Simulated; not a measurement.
Input and command of a plane-wave DFT calculation:

```yaml
crystal:
  lattice:
    - [0.0, 2.8445139851, 2.8445139851]
    - [2.8445139851, 0.0, 2.8445139851]
    - [2.8445139851, 2.8445139851, 0.0]
  atoms:
    - { symbol: Sn, position: [0.5, 0.5, 0.5] }
    - { symbol: S, position: [0.0, 0.0, 0.0] }
basis:
  ecutwfc: 420
kpoints:
  mp_grid: { grid: [8, 8, 8] }
hamiltonian:
  xc: lda
scf:
  occupations: { method: fixed }
output:
  forces: true
  stress: true
  eigenvalues: true
  write_density: true
  write_potential: true
  elf: true
  volumetric_format: npy
relax:
  adjacent_minimum: "off"
  f_tol: 0.001
  max_steps: 60
  cell: { stress_tol: 0.02, p_target: 5.0 }
```

```bash
dft run input.yaml --threads 1 --pin off --max-ram 3072MiB --backend cpu --events-out ev --progress --plain --runs-dir out
```

Processor: Intel(R) Xeon(R) Platinum 8175M CPU @ 2.50GHz (Skylake/Cascade Lake), 1 thread, on a host shared with other jobs.

How long does it run, and how much memory does it take?

About 9.4 s on 1 thread of Intel(R) Xeon(R) Platinum 8175M CPU @ 2.50GHz (Skylake/Cascade Lake), on a shared host, peak memory 0.37 GiB. It solves 14 bands at 29 k points (the mesh reduced by the symmetry that the task leaves, which can be less than the crystal's) with about 869 plane waves (on the last cell), in 35 SCF iterations over 6 ionic steps.
